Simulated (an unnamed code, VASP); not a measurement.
# CaSe in VASP and in the unnamed code

```
CELL_PARAMETERS angstrom
0.00000 3.12771 3.12771
3.06859 0.05912 3.06859
3.12771 3.12771 0.00000
ATOMIC_POSITIONS crystal
Ca 0.00000 0.00000 0.00000
Se 0.50000 0.50000 0.50000
```

Alike in both runs: task single point; functional PBEsol; k mesh 8 × 8 × 8; occupations gaussian, width 0.02 eV; no spin polarisation.

|  | VASP | unnamed code |
| --- | --- | --- |
| version | VASP 6.6.1 | unnamed code |
| potentials or method | VASP PAW PBE potentials, release 64 (Ca_sv, Se) | scalar-relativistic, plane waves, PAW |
| plane-wave cutoff (eV) | 520 | 420 |
| valence electrons in the cell | 16 | 26 |

```csv
,VASP,unnamed code,unnamed code less VASP
gap on the k mesh at the Fermi level (eV),2.11,2.12,+0.008
least direct gap on the mesh (eV),2.40,2.40,0.000
pressure (GPa),-5.9,-6.1,-0.11
largest component of the traceless stress (GPa),0.46,0.47,+0.002
```

The two sets of potentials don't hold the same shells in valence.

Caveats: the PAW data sets were made with another functional, which shifts forces and pressure a little (VASP). A k mesh can miss the band edges.

Cost of the runs:

- unnamed code: 10 s of wall time on 1 thread (processor not recorded), started by `dft run input.yaml --threads 1 --pin off --max-ram 1331MiB --backend cpu --events-out ev --progress --plain --runs-dir out`.

Each time is that of a single run on a host shared with other jobs, which can slow it. A run may also have computed things that aren't shown. The unnamed code was a development build. These times show the scale of the cost.
